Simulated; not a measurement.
Space group P-3m1 (No. 164). a = 3.940 Å, b = 3.940 Å, c = 6.642 Å, α = 90.00°, β = 90.00°, γ = 120.00°
```csv
atom,site,symmetry,x,y,z
Ca,1a,-3m.,0.0000,0.0000,0.0000
Zn,2d,3m.,0.3333,0.6667,0.6340
P,2d,3m.,0.3333,0.6667,0.2610
```

Equation of state of this CaZn2P2 structure (not necessarily the ground state), with shape and atoms relaxed at each volume where symmetry leaves them free. The calculation used DFT LDA, scalar-relativistic, plane waves, PAW.

Cutoff 420 eV; k points 12×12×4 on the computed 5-atom cell (Γ-centred); Gaussian smearing, width 0.02 eV; no spin polarisation.

| V (Å³/atom) | E − E(largest V) (meV/atom) | P (GPa) | gap on mesh (eV) |
| --- | --- | --- | --- |
| 15.718 | 42.02 | 13.41 | 0.50 |
| 16.254 | 4.36 | 9.22 | 0.54 |
| 16.790 | -20.35 | 5.65 | 0.57 |
| 17.326 | -34.00 | 2.60 | 0.61 |
| 17.862 | -38.19 | -0.02 | 0.64 |
| 18.398 | -34.28 | -2.26 | 0.67 |
| 18.933 | -23.47 | -4.17 | 0.69 |
| 19.648 | 0.00 | -6.29 | 0.72 |

Task: Fit a third-order Birch–Murnaghan equation to E(V).

Result: V0 = 17.86 Å³/atom, B0 = 80 GPa, B0' = 4.2.

Cost: 8 runs of about 6.9 core-minutes in all, on Arm Neoverse V1 (shared hosts).